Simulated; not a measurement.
## TiRu: the change of pressure with volume per atom

Results calculated with an electronic-structure code, not measured. Periodic Kohn-Sham DFT of a crystal at fixed atoms; pressure and stress are positive in compression; the energy is the free energy less that of spherical unpolarised free atoms; site moments are those in the method's own spheres, positive along +z.

Cell of the first row (space group Pm-3m, No. 221):
```
cell vectors (Å)
   3.0044     0.0000     0.0000
   0.0000     3.0044     0.0000
   0.0000     0.0000     3.0044
atoms (fractions of the cell vectors)
Ti  0.50000  0.50000  0.50000
Ru  0.00000  0.00000  0.00000
```

Settings of every row: method all-electron PAW; functional PBEsol; relativity scalar; k mesh 12x12x12; filling fermi-dirac; smearing width 0.05 eV; nucleus gaussian.

Atom start moment: 0 on all atoms.

```csv
row,volume per atom (Å³),pressure (GPa)
1,13.559,10.522
2,13.848,4.934
3,14.136,-0.092
4,14.281,?
5,14.425,-4.614
6,14.569,-6.699
7,14.713,-8.677
8,15.002,-12.322
9,15.29,-15.589
```

Question: what pressure should row 4 give?

Worked fit of pressure. Take u = (V_r/V)^(2/3) − 1 with V_r = 14.497 Å³ an atom, which is twice the finite (Eulerian) strain; such expansions in the strain, on which the Birch-Murnaghan equation of state is built, carry the rest volume and the bulk modulus. The shown rows have u = 0.0456, 0.031, 0.01695, 0.00332, -0.0033, -0.00981, -0.02257, -0.03488. Least squares give pressure = −5.6724 + 314.869 × u + 881.39 × u² GPa; a straight line predicts inner rows, each left out in turn, worse (root mean square 0.46 against 0.0074 GPa). The rows lie off it by 0.004, -0.002, -0.010, 0.003, 0.003, -0.001, 0.008, -0.006 (root mean square 0.0055 GPa). The pressure vanishes at u = 0.0172, or V = 14.13 Å³ an atom, and there the bulk modulus at fixed shape and fractions is B = −V dP/dV = (2/3)(1 + u) dP/du = 234 GPa. The withheld row has u = 0.01006, so the fit gives −5.6724 + 314.869 × (0.01006) + 881.39 × (0.01006)² = -2.416 GPa.

The calculation gave -2.412 GPa. The fit lies 0.004 GPa (0.015 % of the column's range) below it; its largest miss of a shown row is 0.010 GPa.

Run times: 9 timed runs behind this (inputs of 2 atoms) took 9 to 14 s of wall time each (median 10 s), on one thread of Arm Neoverse V2. Launch command: `dft run input.yaml --threads 1 --pin off --max-ram 3072MiB --backend cpu --events-out ev --progress --plain --runs-dir out`. The hosts were shared, and the program was a development build.
